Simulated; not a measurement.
The system is SiOs.

```
Os Si
1.0
     2.93779    0.00000    0.00000
     0.00000    2.93779    0.00000
     0.00000    0.00000    2.93779
Os Si
1 1
Cartesian
  0.0000 0.0000 0.0000
  1.4689 1.4689 1.4689
```

The cell comes from a database or a generator and needn't be the stable form of this composition.

* Program: an electronic-structure code
* Task: relaxation of cell and atoms
* Functional: PBE
* Potentials or basis: all-electron LAPW, scalar-relativistic
* Basis error allowed: 0.001 eV/atom
* k mesh: 9 × 9 × 9
* Occupations: fermi-dirac, width 0.05 eV
* Spin: no spin polarisation

At the start: volume 12.68 Å³/atom.

Task: Where does the relaxation end?

Result: Over 5 steps the energy falls by 5.3 meV/atom and the volume is 12.95 Å³/atom (+2.1 %); space group Pm-3m (No. 221, to 0.05 Å).

The path:
```tsv
step	energy change (eV)	largest force (eV/Å)	volume (Å³)
1	0.0000	0.0000	25.35
2	-0.0088	0.0000	26.12
3	-0.0106	0.0000	25.91
4	-0.0106	0.0000	25.90
5	-0.0106	0.0000	25.90
```

Final structure:
```
Os Si
1.0
     2.95854    0.00000    0.00000
     0.00000    2.95854    0.00000
     0.00000    0.00000    2.95854
Os Si
1 1
Direct
  0.00000 0.00000 0.00000
  0.50000 0.50000 0.50000
```

Cost: the PBE cell relaxation behind this (2 atoms in its input) took 10 s (wall time) on one thread of AMD EPYC 9B45 (Zen 5), with a peak memory of 0.36 GiB. Launch command: `dft run input.yaml --threads 1 --pin off --max-ram 3072MiB --backend cpu --events-out ev --progress --plain --runs-dir out`. The host was shared with other jobs. The program was a development build.
